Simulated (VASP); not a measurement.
Here is a VASP 6.6.1 calculation.

INCAR

```
PREC = Accurate
ENCUT = 600
EDIFF = 1E-6
ISMEAR = -1
SIGMA = 0.05
LREAL = False
LASPH = True
NELM = 80
ALGO = Normal
ISIF = 3
LWAVE = False
LCHARG = False
GGA = RE
IBRION = 2
NSW = 40
EDIFFG = -0.01
```

KPOINTS

```
Automatic mesh
0
Gamma
  7 7 7
```

Contents of POSCAR:

```
LaGe3Rh
1.0
   -2.2160949951      2.2160949951      5.0506525313
    2.2160949951     -2.2160949951      5.0506525313
    2.2160949951      2.2160949951     -5.0506525313
La Rh Ge
1 1 3
Direct
    0.5786844200      0.5786844200      0.0000000000
    0.2388792300      0.2388792300      0.0000000000
    0.0003786200      0.0003786200      0.0000000000
    0.8419251500      0.3419251500      0.5000000000
    0.3419251500      0.8419251500      0.5000000000
```

Potentials or basis: VASP PAW PBE potentials, release 64 (La, Rh_pv, Ge_d).

Launch:

```sh
$ cat potpaw_PBE.64/La/POTCAR potpaw_PBE.64/Rh_pv/POTCAR potpaw_PBE.64/Ge_d/POTCAR > POTCAR
$ mpirun -np 1 vasp_std > vasp.out
```

Problem. Estimate the space group after relaxing (to 0.05 Å).

Solution. I4mm (No. 107).

Problem. Predict the band gap on the k mesh.

Solution. None (metal or under the smearing width).

Problem. Estimate the relaxed volume.

Solution. 20.55 Å³/atom.

Forces in eV/Å, atoms in the order of the input:
```
La   0.000  0.000 -0.005
Rh   0.000  0.000  0.005
Ge   0.000  0.000  0.002
Ge   0.000  0.000 -0.001
Ge   0.000  0.000 -0.001
```

Caveat: the PAW data sets were made with another functional, which shifts forces and pressure a little. The run has no spin-orbit coupling, so splittings on La are missing.

Time and hardware: the revPBE cell relaxation behind this (5 atoms in its input) needed 13 min of wall time on one MPI rank of Intel Xeon 6975P-C (Granite Rapids). The host was shared with other jobs, which can slow a run.
